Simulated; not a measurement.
**Does relaxation matter for the field gradients of WF6?**

Start: a computed structure from the Materials Project (it need not be an observed phase), ions relaxed with PBE at fixed cell.

```cif
data_WF6
_symmetry_space_group_name_H-M 'Pnma'
_symmetry_Int_Tables_number 62
_cell_length_a 9.3851
_cell_length_b 8.5387
_cell_length_c 4.9624
_cell_angle_alpha 90.000
_cell_angle_beta 90.000
_cell_angle_gamma 90.000
loop_
_atom_site_label
_atom_site_type_symbol
_atom_site_symmetry_multiplicity
_atom_site_Wyckoff_symbol
_atom_site_fract_x
_atom_site_fract_y
_atom_site_fract_z
W W 4 c 0.3721 0.7500 0.5830
F5 F 8 d 0.7409 0.4034 0.5708
F9 F 4 c 0.9878 0.7500 0.2192
F13 F 4 c 0.7562 0.7500 0.6144
F17 F 8 d 0.9856 0.9027 0.7613
```

One atom of each set is listed.

Method: Kohn–Sham DFT, r2SCAN, plane waves and PAW, scalar-relativistic, 500 eV cutoff, Γ-centred 3×3×5 k-points, Fermi–Dirac smearing 0.01 eV.

The largest force at the start is 0.52 eV/Å. Relaxing the ions at fixed cell moves them by 0.016 Å at most (atom 11, F) and 0.013 Å rms.

```csv
site,moved (Å),first shell before,first shell after,V_zz before (10²¹ V/m²),η before
W,0.004,6 F at 1.85 Å,6 F at 1.84 Å,0.79,0.83
F5,0.016,1 W at 1.85 Å,1 W at 1.84 Å,5.09,0.02
F9,0.016,1 W at 1.85 Å,1 W at 1.84 Å,5.18,0.03
F13,0.012,1 W at 1.85 Å,1 W at 1.84 Å,5.25,0.06
F17,0.012,1 W at 1.85 Å,1 W at 1.84 Å,5.09,0.03
```

Task: How do the gradients change?

Result: 

| site | V_zz after | η after | change of V_zz |
| --- | --- | --- | --- |
| W | 0.80 | 0.27 | +0.01 |
| F5 | 4.69 | 0.02 | -0.40 |
| F9 | 4.78 | 0.04 | -0.40 |
| F13 | 4.86 | 0.07 | -0.39 |
| F17 | 4.69 | 0.03 | -0.40 |

The largest change of V_zz is on F5, from 5.09 to 4.69. In per cent, |V_zz| changes by +1 on W, -8 on F (all sites that start above 0.5). Where |V_zz| stays above 0.1, η moves most on W, from 0.83 to 0.27.

Without spin–orbit coupling the gradients at and beside W can be off by some per cent, at some sites by more.

Time and hardware: of two timed runs behind this (inputs of 28 atoms), the shorter needed 56 s of wall time and the longer 2.6 min, on 4 threads of Intel Xeon Platinum 8259CL (Skylake/Cascade Lake). Launch command: `dft run input.yaml --threads 4 --pin off --max-ram 8192MiB --backend cpu --events-out ev --progress --plain --runs-dir out`. The hosts were shared, and the program was a development build.
